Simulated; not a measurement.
Zr on an Al site in AlN

All numbers are calculated (PBEsol, collinear spin where a state has unpaired electrons to hold, no spin-orbit coupling; PAW set soft_2, 420 eV, k-mesh 2×2×2 shifted by half a step), not measured.

The relaxed host crystal (Kohn–Sham gap 4.09 eV over the whole zone):

```
Al N
1.0
     3.11378    0.00000    0.00000
    -1.55689    2.69661    0.00000
     0.00000    0.00000    4.98365
Al N
2 2
Cartesian
  1.5569 0.8989 2.4869
  0.0000 1.7977 4.9788
  1.5569 0.8989 4.3905
  0.0000 1.7977 1.8987
```

Supercell of 36 atoms, rows of the matrix [[2,1,-1],[-1,-2,-1],[-1,1,-1]] times the cell vectors; Zr on an Al site at (0.667, 0.333, 0.499) in fractions of the cell above. Atoms are relaxed at the host's cell; charged cells sit in a uniform background.

Distances from the Zr atom (Å), by shell of the perfect crystal:

```
shell  perfect crystal            charge +1             charge 0
  4 N             1.89  2.03 (2.03 to 2.06)  2.09 (2.06 to 2.18)
 6 Al             3.07  3.13 (3.08 to 3.18)  3.12 (3.01 to 3.24)
  1 N             3.08                 2.94                 2.82
 6 Al             3.11                 3.16                 3.16
```

| charge | moment of the cell (μB) | moment on Zr (μB) | gap of the cell on the mesh (eV) | carriers |
| --- | --- | --- | --- | --- |
| +1 | 0.00 | 0.00 | 4.43 | none in the bands |
| 0 | 1.00 | 0.21 | 0.00 | in a band of the host or near its edge |

On this mesh the host's own supercell has a gap of 5.15 eV.

At charge 0 a carrier lies in a band of the host or at its edge (levels aligned by the semicore states), so it isn't shown to be bound to the defect (semilocal functionals spread carriers too far and can miss a bound one), and no level is taken from that state.

No formation energy is given, since the neutral cell holds a carrier in a band.

Caveats: semilocal functionals make gaps too small, which shifts levels too; small supercell, so energies and levels can be off by tenths of an eV; the atoms kept the symmetry of the start, so a distorted state could lie lower.

Run times: 6 of the runs behind this took 1.2 to 36 s of wall time each (median 4.6 s), on 8 threads of Arm Neoverse V1. Of these: PBEsol single point (36 atoms), 1.4 s; PBEsol cell relaxation (4 atoms), 2.7 s; PBEsol phonon run, 6.5 s; PBEsol relaxation (2 runs, 36 atoms), 13 to 36 s each. Launch command: `dft run input.yaml --threads 8 --pin off --max-ram 16384MiB --backend cpu --events-out ev --progress --plain --runs-dir out`. This isn't a like-for-like benchmark. The machines were shared, and the program was a development build.
